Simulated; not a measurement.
# Magnetic orders of CaMn$_{2}$Ge$_{2}$

Theory: DFT PBE, scalar-relativistic, plane waves, PAW.

```
Ca Mn Ge
1.0
    -2.08500    2.08500    5.44000
     2.08500   -2.08500    5.44000
     2.08500    2.08500   -5.44000
Ca Mn Ge
1 2 2
Direct
  0.00000 0.00000 0.00000
  0.75000 0.25000 0.50000
  0.25000 0.75000 0.50000
  0.38100 0.38100 0.00000
  0.61900 0.61900 0.00000
```

- plane-wave cutoff: 420 eV
- Γ-centred k-mesh: 12×12×12
- occupation rule: Gaussian smearing, 0.1 eV
- list of starting moments (μB, in atom order): 0 4 4 0 0
- check for lower electronic states after the SCF: off

Each order was relaxed in cell and atoms. Site moments are spin moments in atom-centred spheres that scale with the neighbour distance. The states are those that the runs reached from these starts; a lower one can exist. No antiferromagnetic start is among these.

**Question.** Starts tried: no spin; ferromagnetic. Which state comes out lowest, and what are the moments?

**Answer.** The lowest state is ferromagnetic, reached from the start “ferromagnetic”, with site moments (μB) Mn +2.24 (×2), Ge -0.08 (×2).

```tsv
start	ends	energy above lowest (meV/atom)	site moments (μB)	gap on mesh (eV)	volume (Å³/atom)
no spin	non-magnetic	166	none over 0.05	metal	16.72
ferromagnetic	ferromagnetic	0.00	Mn +2.24 (×2), Ge -0.08 (×2)	metal	17.54
```

Cost: 2 runs of about 11 core-minutes in all, on Arm Neoverse V2 (shared hosts).